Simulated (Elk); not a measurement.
# MgO in Elk: the effect of functional

MgO:

```
Mg O
1.0
     0.00000    2.09700    2.09700
     2.09700    0.00000    2.09700
     2.09700    2.09700    0.00000
Mg O
1 1
Cartesian
  0.0000 0.0000 0.0000
  2.0970 2.0970 2.0970
```

The cell is a database's computed one.

Alike in all runs:

| Item | Value |
| --- | --- |
| Program | Elk 11.2.3 (patched build) |
| Task | band structure |
| Potentials or basis | APW+lo |
| rgkmax | 8 |
| k mesh | 11 × 11 × 11 |
| Occupations | fermi-dirac, width 0.05 eV |
| Spin | no spin polarisation |

```csv
functional,gap on the mesh (eV)
LDA,4.78
PBEsol,4.77
TB-mBJ,?
```

Task: What does the run with functional TB-mBJ give?

Result: gap on the mesh 7.16 eV.

Caveats: this is a model potential without an energy functional, so only levels have meaning (some runs).

Runs at the PBE level aren't shown here.

Timing: 3 timed runs behind this (inputs of 2 atoms) needed 9.9 to 48 s of wall time each, on 2 threads of Arm Neoverse V2. The hosts were shared with other jobs.
